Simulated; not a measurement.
A crystal relaxed with r2SCAN in a PAW code has space group Fddd:1 (No. 70) and a = 6.185 Å, b = 14.491 Å, c = 25.109 Å.

```tsv
atom	site	x	y	z
Cs	16g	0.5000	0.0000	0.6807
Sn	8a	0.2500	0.7500	0.7500
Xx	32h	0.7900	0.8997	0.9421
Au	16g	0.5000	0.0000	0.9374
```

r2SCAN gives an indirect gap of 2.41 eV, from k = (0.156, 0.271, 0.438) to Γ; the least direct gap is 2.50 eV at Γ. With HSE06 the valence top lies at Γ–Σ₀ (0.80 of the way from Γ) and the conduction bottom at Γ, 3.08 eV higher; the smallest vertical gap, at Γ, is 3.18 eV. Meshes: r2SCAN 6×6×6, HSE06 4×4×4.

Problem. Which element is Xx?
A. O
B. Se
C. S
D. Te

Solution. C. Xx is S: an 18-atom cell of Cs2SnAu2S4 (Fddd) from a materials database. Cs is surrounded by 8 S at 3.59–3.99 Å; Sn is surrounded by 4 S at 2.43 Å; S is surrounded by 1 Au at 2.31 Å and 1 Sn at 2.43 Å and 4 Cs at 3.59–3.99 Å; Au is surrounded by 2 S at 2.31 Å.

The values are computed, spin-unpolarised, and not measurements.

Spin-orbit coupling is left out, which matters wherever the heavy atoms make up the band edges.

Where an edge lies off the special points, it is a point of the mesh or the k point where a search put PBE's edge or least direct gap, reused for the other functionals, whose own edges may lie a little apart.

Coordinates of k points refer to the reciprocal vectors of the primitive cell of the runs.

Cost: 6 timed runs behind this (inputs of 18 atoms) needed 8 s to 6.4 min of wall time each (median 13 s), on one NVIDIA H100 GPU, with 4 threads of AMD EPYC 7R13 (Zen 3). Among them: PBE band structure, 8 s; PBE relaxation, 8.6 s; r2SCAN single point, 9.8 s; r2SCAN relaxation, 17 s; HSE06 single point, 5.3 min. Each time covers all that its run computed. The hosts were shared, and the program was a development build.
